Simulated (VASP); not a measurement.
Here is a VASP 6.6.1 calculation.

File INCAR:

```
SYSTEM = TiS2
ALGO     = Normal         ! electronic algorithm
EDIFF    = 1E-6           ! SCF threshold, eV
EDIFFG   = -0.01          ! ionic threshold
ENCUT    = 520            ! plane-wave cutoff, eV
GGA      = PE             ! functional
IBRION   = 2              ! ionic algorithm
ISIF     = 3              ! what is computed and relaxed
ISMEAR   = 0              ! smearing method
LASPH    = .True.         ! aspherical terms in the spheres
LCHARG   = .False.        ! write CHGCAR
LREAL    = .False.        ! projectors in reciprocal space
LWAVE    = .False.        ! write WAVECAR
NELM     = 120            ! most SCF steps
NSW      = 90             ! ionic steps
PREC     = Accurate       ! precision mode
SIGMA    = 0.1            ! smearing width, eV
```

Contents of KPOINTS:

```
k-points
0
Gamma
  9 9 5
  0 0 0
```

File POSCAR:

```
TiS2
1.0
    3.4120000000      0.0000000000      0.0000000000
   -1.7060000000      2.9548786800      0.0000000000
    0.0000000000      0.0000000000      5.6950000000
Ti S
1 2
Direct
    0.0000000000      0.0000000000      0.0000000000
    0.3333333300      0.6666666700      0.2500000000
    0.6666666700      0.3333333300      0.7500000000
```

Potentials or basis: VASP PAW PBE potentials, release 64 (Ti_sv, S).

Launch:

```console
$ cat potpaw_PBE.64/Ti_sv/POTCAR potpaw_PBE.64/S/POTCAR > POTCAR
$ mpirun -np 1 vasp_std > vasp.out
```

(1) Predict the relaxed cell.

(2) What does it give for the band gap on the k mesh?

(3) What does it give for the relaxed volume?

## Answers

(1) a = 3.408 Å, b = 3.408 Å, c = 6.287 Å, α = 90.00°, β = 90.00°, γ = 120.00°.

(2) none (metal or under the smearing width).

(3) 21.08 Å³/atom.

Caveat: this functional lacks dispersion, which binds the layers, so the pressure and a relaxed spacing across them are unreliable; the volume moved by +10 % from the deposited cell, more than functionals usually miss.

The PBE cell relaxation behind this (3 atoms in its input) took 3.1 min on one MPI rank of Intel Xeon 6975P-C (Granite Rapids). The host was shared with other jobs, which can slow a run.
